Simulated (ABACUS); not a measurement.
# K2S under changes of volume

One of the cells (33.959 Å³/atom); the others are scaled copies at fixed shape and fractional positions:

```
K S
1.0
     0.00000    3.70694    3.70694
     3.70694    0.00000    3.70694
     3.70694    3.70694    0.00000
K S
2 1
Direct
  0.25000 0.25000 0.25000
  0.75000 0.75000 0.75000
  0.00000 0.00000 0.00000
```

The cell is a database's computed one.

* Program: ABACUS 3.10.1
* Functional: PBEsol
* Potentials or basis: PseudoDojo NC SR 0.4.1 PBEsol standard
* Cutoff: 1007 eV
* Density cutoff: 4027 eV
* Basis: plane waves
* k mesh: 6 × 6 × 6
* Occupations: fermi-dirac, width 0.05 eV
* Spin: no spin polarisation

```tsv
volume (Å³/atom)	energy over the lowest point (meV/atom)	pressure (GPa)	gap on the mesh (eV)
31.921	1.73	0.6	2.42
32.601	0.00	0.2	2.37
33.280	0.11	-0.2	2.32
33.959	1.88	-0.6	2.27
34.638	5.11	-0.9	2.23
35.317	9.66	-1.2	2.18
35.997	?	?	?
```

Problem. What does the run at 35.997 Å³/atom give?

Solution. Energy over the lowest point 15.38 meV/atom; pressure -1.5 GPa; gap on the mesh 2.14 eV.

Worked out: A Birch-Murnaghan fit of order 3 (a polynomial in V^(-2/3)) to the other rows has its minimum at 32.89 Å³/atom with B0 = V·E''(V) = 20 GPa and B' = 4.5. It gives 15.39 meV/atom at 35.997 Å³/atom, against the run's 15.38, and -dE/dV = -1.5 GPa, against -1.5. A straight line through the other rows of the gap, of slope -2.36 eV per unit of ln V, extrapolates to 2.14 eV, against the run's 2.14.

Energies are extrapolated to zero smearing.

A mesh can miss the band edges.

Time and hardware: 7 timed runs behind this (PBEsol equation of state; inputs of 3 atoms) took 10 to 17 s of wall time each (median 14 s), on 4 MPI ranks of Intel Xeon Platinum 8488C (Sapphire Rapids). Launch command: `OMP_NUM_THREADS=1 mpirun -np 4 abacus > log`. The hosts were shared with other jobs.
